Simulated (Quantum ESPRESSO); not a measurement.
The system is AlP.

```xyz
2
Lattice="0.0000 2.7255 2.7255 2.7255 0.0000 2.7255 2.7255 2.7255 0.0000" Properties=species:S:1:pos:R:3 pbc="T T T"
P     4.0882    4.0882    4.0882
Al    0.0000    0.0000    0.0000
```

Base run:

* Program: Quantum ESPRESSO 7.5
* Functional: PBE
* Potentials or basis: GBRV 1.5 PBE
* Cutoff: 612 eV
* Density cutoff: 4898 eV
* k mesh: 8 × 8 × 8
* Occupations: fermi-dirac, width 0.05 eV
* Spin: no spin polarisation

Its results: band gap on the k mesh 1.57 eV, indirect (least direct gap 3.31 eV); pressure 2.6 GPa.

**Question.** After a change of settings the same cell gave: band gap on the k mesh 1.37 eV, indirect (least direct gap 3.28 eV); pressure 8.8 GPa. Which change was it?
A. k mesh from 8 × 8 × 8 to 4 × 4 × 4
B. k mesh from 8 × 8 × 8 to 2 × 2 × 2
C. k mesh from 8 × 8 × 8 to 10 × 10 × 10
D. k mesh from 8 × 8 × 8 to 6 × 6 × 6

**Answer.** B.

Caveats: some runs use coarse meshes; on a mesh that holds Γ this program's dielectric tensor can be off by some percent beyond the error of the mesh (some runs); the cell is more than 3 GPa from zero pressure, which shifts response properties (some runs).

Cost: 5 timed runs behind this (inputs of 2 atoms) took 47 s to 2.3 min of wall time each (median 73 s), on one thread of Intel Xeon at 2.5 GHz (Skylake/Cascade Lake). The hosts were shared with other jobs, which can slow a run.
